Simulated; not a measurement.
Here is a calculation.

Contents of input.yaml:

```yaml
crystal:
  lattice:
    - [2.83, 0.0, 0.0]
    - [0.0, 2.83, 0.0]
    - [0.0, 0.0, 3.66]
  atoms:
    - { symbol: Pt, position: [0.5, 0.5, 0.5] }
    - { symbol: Mn, position: [0.0, 0.0, 0.0], spin: 4.0, spin_axis: [1.0, 0.0, 0.0] }
kpoints:
  mp_grid: { grid: [7, 7, 5] }
  band_path:
    path:
      - [0.0, 0.0, 0.0]
      - [0.0, 0.5, 0.0]
      - [0.5, 0.5, 0.0]
      - [0.0, 0.0, 0.0]
      - [0.0, 0.0, 0.5]
      - [0.0, 0.5, 0.5]
      - [0.5, 0.5, 0.5]
      - [0.0, 0.0, 0.5]
    npoints: 8
scf:
  occupations: { method: fermi_dirac, width: 0.05 }
hamiltonian:
  xc: lda
  pseudopotentials: { kind: all_electron, lapw: { basis_error: 0.001 } }
magnetization:
  noncollinear: true
  spin_orbit: true
output:
  forces: true
  stress: true
  eigenvalues: true
```

Potentials or basis: all-electron LAPW, relativistic spinors.

Launch:

```bash
$ dft run input.yaml --threads 2 --pin off --max-ram 6144MiB --backend cpu --events-out ev --progress --plain --runs-dir out
```

(1) Predict the absolute moment.

(2) Estimate the pressure.

(3) Predict the net moment.

(4) What does it give for the band gap along the path?

Results:

(1) 4.02 μB per cell.

(2) -12.1 GPa.

(3) 3.96 μB per cell.

(4) none (metal or under the smearing width).

Caveat: the magnetic state may not be the lowest.

Cost: the LDA band structure with spin-orbit coupling behind this (2 atoms in its input) took 2.1 min (wall time) on 2 threads of Arm Neoverse V2, with a peak memory of 0.87 GiB. The host was shared, so the time is rough. The program was a development build.
